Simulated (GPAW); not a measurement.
# TiSe2 (P-3m1) in GPAW: further runs, part 2 of 2

GPAW 26.7.0.

## 4. Band structure, PBE

The COD entry that gives the cell may itself be a prediction, so a difference from it is no test against experiment.

run.py

```python
from ase import Atoms
from ase.dft.bandgap import bandgap
from ase.io import write
from ase.units import GPa
from gpaw import GPAW, PW, setup_paths

setup_paths.insert(0, '.')

atoms = Atoms(['Se', 'Se', 'Ti'],
              cell=[[3.536, 0.0, 0.0],
                    [-1.768, 3.0622658278, 0.0],
                    [0.0, 0.0, 6.004]],
              scaled_positions=[[0.6666666667, 0.3333333333, 0.7448],
                                [0.3333333333, 0.6666666667, 0.2552],
                                [0.0, 0.0, 0.0]],
              pbc=True)

calc = GPAW(mode=PW(1100),
            xc='PBE',
            kpts={'size': (6, 6, 3), 'gamma': True},
            occupations={'name': 'fermi-dirac', 'width': 0.05},
            setups='sg15',
            nbands=-12,
            convergence={'density': 1e-05, 'energy': 1e-05},
            maxiter=150,
            txt='gpaw.txt')
atoms.calc = calc
energy = atoms.get_potential_energy()
forces = atoms.get_forces()
stress = atoms.get_stress()
calc.write('gs.gpw')
write('result.traj', atoms)
print(f'Energy: {energy:.6f} eV')
print('Forces (eV/A):')
print(forces.round(4))
print('Stress (GPa):', (stress / GPa).round(3))
print('Fermi level:', round(calc.get_fermi_level(), 4), 'eV')
print(f'Gap: {bandgap(calc)[0]:.4f} eV, direct: {bandgap(calc, direct=True)[0]:.4f} eV')

path = atoms.cell.bandpath('GMKGALHA,LM,KH', npoints=100, eps=1e-4)
bs_calc = calc.fixed_density(kpts=path, symmetry='off', nbands=-24,
                             convergence={'bands': 'CBM+6.0', 'eigenstates': 1e-6}, txt='bands.txt')
bs = bs_calc.band_structure()
bs.write('bs.json')
print(f'Gap on the path: {bandgap(bs_calc)[0]:.4f} eV')
```

Potentials or basis: SG15 ONCV 1.2, pw.

Started as:

```sh
> OMP_NUM_THREADS=1 python run.py
```

gpaw.txt:

```text
__  _  _
 | _ |_)|_||  |
 |__||  | ||/\| - 26.7.0

Input parameters:
  mode=PW(ecut=1100.0),
  convergence={'density': 1e-05, 'energy': 1e-05},
  kpts=MonkhorstPack(size=(6, 6, 3), gamma=True),
  maxiter=150,
  nbands=-12,
  occupations=Occupations(name='fermi-dirac', width=0.05),
  setups={'default': 'sg15'},
  xc=XC(name='PBE')

Diagonalizing LCAO Hamiltonian
Converting LCAO to pw mode

            Se

         Se

       Ti

Atoms  # Å, Bohr magnetons
|   | symbol |         x |        y |        z |    initial magnetic moments |
|---|--------|-----------|----------|----------|-----------------------------|
| 0 |     Se |  1.768000 | 1.020755 | 4.471779 | ( 0.0000,  0.0000,  0.0000) |
| 1 |     Se | -0.000000 | 2.041511 | 1.532221 | ( 0.0000,  0.0000,  0.0000) |
| 2 |     Ti |  0.000000 | 0.000000 | 0.000000 | ( 0.0000,  0.0000,  0.0000) |

Unit cell  # Å
| periodic |         x |        y |        z |  lengths |     angles |
|----------|-----------|----------|----------|----------|------------|
|      yes |  3.536000 | 0.000000 | 0.000000 | 3.536000 |  90.000000 |
|      yes | -1.768000 | 3.062266 | 0.000000 | 3.536000 |  90.000000 |
|      yes |  0.000000 | 0.000000 | 6.004000 | 6.004000 | 120.000000 |

Number of symmetries: 12
Symmetry operations  # r_c * U_cc + t_c -> r_c
|    | kind |            matrix            |
|----|------|------------------------------|
|  0 |  σ   |  1, 1, 0,  0,-1, 0,  0, 0, 1 |
|  1 |  S6  |  1, 1, 0, -1, 0, 0,  0, 0,-1 |
|  2 |  E   |  1, 0, 0,  0, 1, 0,  0, 0, 1 |
|  3 |  C2  |  1, 0, 0, -1,-1, 0,  0, 0,-1 |
|  4 |  C2  |  0, 1, 0,  1, 0, 0,  0, 0,-1 |
|  5 |  C3  |  0, 1, 0, -1,-1, 0,  0, 0, 1 |
|  6 |  S6  |  0,-1, 0,  1, 1, 0,  0, 0,-1 |
|  7 |  σ   |  0,-1, 0, -1, 0, 0,  0, 0, 1 |
|  8 |  σ   | -1, 0, 0,  1, 1, 0,  0, 0, 1 |
|  9 |  i   | -1, 0, 0,  0,-1, 0,  0, 0,-1 |
| 10 |  C3  | -1,-1, 0,  1, 0, 0,  0, 0, 1 |
| 11 |  C2  | -1,-1, 0,  0, 1, 0,  0, 0,-1 |

BZ-sampling:
  Number of BZ points: 108
  Number of IBZ points: 17

  Monkhorst-Pack size: [6, 6, 3]
  Monkhorst-Pack shift: [0.08333333333333333, 0.08333333333333333, 0.0]

K-points  # in reciprocal-cell coordinates
|     |                                coordinates |     weight |
|-----|--------------------------------------------|------------|
|   0 | (  0.00000000,   0.00000000,   0.00000000) | 0.00925926 |
|   1 | (  0.00000000,   0.00000000,   0.33333333) | 0.01851852 |
|   2 | (  0.16666667,   0.00000000,  -0.33333333) | 0.05555556 |
|   3 | (  0.16666667,   0.00000000,   0.00000000) | 0.05555556 |
[... 57 lines left out ...]
  Projectors:
    l=0 rcut=2.49
    l=0 rcut=2.49
    l=1 rcut=2.49
    l=1 rcut=2.49
    l=2 rcut=2.49
    l=2 rcut=2.49
  No states stored on this setup
  Local potential cutoff: 2.42
  Comp charge cutoff:     2.42
  File: ./Ti_ONCV_PBE-1.2.upf

    LCAO basis set for Ti:
      Name: atompaw.sz
      This basis set was not loaded from a file
      Number of radial functions: 4
      Number of spherical harmonics: 10
        l=0, rc=8.9500 Bohr: 3s e=-2.294 f=2.000
        l=0, rc=8.9500 Bohr: 4s e=-0.165 f=2.000
        l=1, rc=8.9500 Bohr: 3p e=-1.419 f=6.000
        l=2, rc=8.9500 Bohr: 3d e=-0.152 f=2.000
      Number of RI-basis functions 0

Reference energy: 0.000000  # eV

eigensolver:
  PPCG
  Converge bands: occupied
  niter=2

density mixing:
  MSR1-Mixer
  Pratt-step length: 0.05
  Maximum mixing coefficient: 0.75
  Old densities: 10
  SVD Regularization: 0.005
  Good broyden scale: 1.0
  Trust region scale: 1.0
  Backstep threshold: 4.0
  History deletion threshold: 6.0
  Fourier metric: weight=20.0, sigma=0.015

occupation numbers:
  Fermi-Dirac:
    width: 0.0500  # eV

poisson solver:
  ecut: 8800.0  # eV

xc functional:
  name: PBE with 2 nearest neighbor stencil

convergence criteria:
- Maximum integral of absolute [dens]ity change: 1e-05 electrons / valence electron
- Maximum [total energy] change in last 3 cyles: 1e-05 eV / valence electron
- Maximum integral of absolute [eigenst]ate change: 4e-08 eV^2 / valence electron
maximum number of iterations: 150

SCF iterations
|iter     | |      energy | eigst |  dens |
|---------|-|-------------|-------|-------|
|iter:   1| |-2088.093756 | -0.15 |       |
|iter:   2| |-2087.998310 | -1.82 | -1.11 |
|iter:   3| |-2087.792210 | -2.19 | -1.17 |
|iter:   4| |-2087.754525 | -2.77 | -1.43 |
|iter:   5| |-2087.760741 | -3.59 | -1.84 |
|iter:   6| |-2087.756064 | -4.08 | -2.04 |
|iter:   7| |-2087.756077 | -5.54 | -3.01 |
|iter:   8| |-2087.756075c| -6.81 | -3.53 |
|iter:   9| |-2087.756077c| -8.16c| -4.27 |
|iter:  10| |-2087.756077c| -8.53c| -5.05c|

Converged in 10 steps
Energy contributions relative to reference atoms: (reference = 0.000000)

Energy contributions:
  Kinetic:         719.444393
  Coulomb:       -2558.752327
  Zero:             59.181418
  External:          0.000000
  Xc:             -307.624227
  Entropy:          -0.010666
  Spinorbit:         0.000000
  ----------------------------
  Free energy:   -2087.761410
  Extrapolated:  -2087.756077

dipole moment: (-10.608000, -18.373595, -36.024000)  # |e|*Ang

Fermi level: 4.757
Eigenvalues  # (at kpt = [0.000, 0.000, 0.000])
| band index |      eig [eV] | occ [0-2] |
|------------|---------------|-----------|
|          0 |       -52.870 |     2.000 |
|          1 |       -29.089 |     2.000 |
|          2 |       -29.074 |     2.000 |
|          3 |       -29.074 |     2.000 |
|          4 |        -9.222 |     2.000 |
|          5 |        -7.793 |     2.000 |
[... 9 lines left out ...]
|         15 |         8.080 |     0.000 |
|         16 |         8.080 |     0.000 |
|        ... |               |           |
|         23 |        17.088 |     0.000 |

No gap
No difference between direct/indirect transitions

Forces  # eV/Ang
|       x |        y |        z |
|---------|----------|----------|
| 0.00000 |  0.00000 | -0.11646 |  # Se   0
| 0.00000 | -0.00000 |  0.11646 |  # Se   1
| 0.00000 |  0.00000 |  0.00000 |  # Ti   2

Stress tensor  # eV/Ang^3
|         x |         y |         z |
|-----------|-----------|-----------|
| -0.006393 | -0.000000 |  0.000000 |
|  0.000000 | -0.006393 | -0.000000 |
|  0.000000 | -0.000000 | -0.017543 |

# Writing to gs.gpw (mode='')
```

bands.txt:

```text
Diagonalizing LCAO Hamiltonian
Converting LCAO to pw mode
convergence criteria:
- Maximum integral of absolute [eigenst]ate change: 1e-06 eV^2 / valence electron
maximum number of iterations: 150

SCF iterations
|iter     | |      energy | eigst |  dens |
|---------|-|-------------|-------|-------|
[... 106 lines left out ...]
         [0.33333333, 0.33333333, 0.        ],
         [0.33333333, 0.33333333, 0.07142857],
         [0.33333333, 0.33333333, 0.14285714],
         [0.33333333, 0.33333333, 0.21428571],
         [0.33333333, 0.33333333, 0.28571429],
         [0.33333333, 0.33333333, 0.35714286],
         [0.33333333, 0.33333333, 0.42857143],
         [0.33333333, 0.33333333, 0.5       ]])),
  maxiter=150,
  nbands=-24,
  occupations=Occupations(name='fermi-dirac', width=0.05),
  setups={'default': 'sg15'},
  symmetry=Symmetry(point_group=False, time_reversal=False),
  xc=XC(name='PBE')
```

Hardware: 1 thread of AMD EPYC 9R14 (Zen 4), shared host.

Results:

| Property | Result |
| --- | --- |
| Free energy | -2087.7614 eV |
| Pressure | 1.6 GPa |
| Largest force | 0.116 eV/Å |
| Band gap along the path | none (metal or under the smearing width) |

Forces on the atoms (eV/Å):
```
Se   0.000  0.000 -0.116
Se   0.000  0.000  0.116
Ti   0.000  0.000  0.000
```

Levels at the corners of the path, in eV from the Fermi level:
```tsv
point	band 9	band 10	band 11	band 12	band 13	band 14	band 15	band 16
Γ	-2.32	0.18	0.46	0.46	0.47	0.47	0.65	3.32
M	-2.77	-2.71	-2.29	-1.40	0.10	1.37	1.75	3.22
K	-3.96	-2.58	-2.58	-2.40	1.11	1.64	1.64	2.59
Γ	-2.32	0.18	0.46	0.46	0.47	0.47	0.65	3.32
A	-2.26	-2.26	0.24	0.24	0.45	0.45	1.22	3.65
L	-2.71	-2.50	-1.22	-1.00	-0.16	1.36	1.72	3.11
H	-3.82	-3.14	-2.08	-2.08	1.12	1.27	1.27	3.42
A	-2.26	-2.26	0.24	0.24	0.45	0.45	1.22	3.65
L	-2.71	-2.50	-1.22	-1.00	-0.16	1.36	1.72	3.11
M	-2.77	-2.71	-2.29	-1.40	0.10	1.37	1.75	3.22
K	-3.96	-2.58	-2.58	-2.40	1.11	1.64	1.64	2.59
H	-3.82	-3.14	-2.08	-2.08	1.12	1.27	1.27	3.42
```

Caveat: this functional lacks dispersion, which binds the layers, so the pressure and a relaxed spacing across them are unreliable.

## 5. Summary

```tsv
task	level	potentials or basis	cutoff (eV)	band path	band points	grid spacing	largest force (eV/Å)
band structure	PBE	GPAW PAW data sets (gpaw-data 1.2.1), fd	-	GMKGALHA,LM,KH	80	0.2 Å	0.11
equation of state	vdW-DF-cx	GPAW PAW data sets (gpaw-data 1.2.1), pw	600	-	-	-	-
band structure	PBE	SG15 ONCV 1.2, pw	1100	GMKGALHA,LM,KH	100	-	0.12
```

Alike in all rows: no spin polarisation; cell as given; k mesh 6 × 6 × 3; smearing fermi-dirac 0.05 eV.

Caveats: this functional lacks dispersion, which binds the layers, so the pressure and a relaxed spacing across them are unreliable (some runs); the real-space grid adds noise to forces (some runs); the PAW data sets were made with another functional, which shifts forces and pressure a little (some runs).

Absolute energies hang on the potentials; compare differences alone.
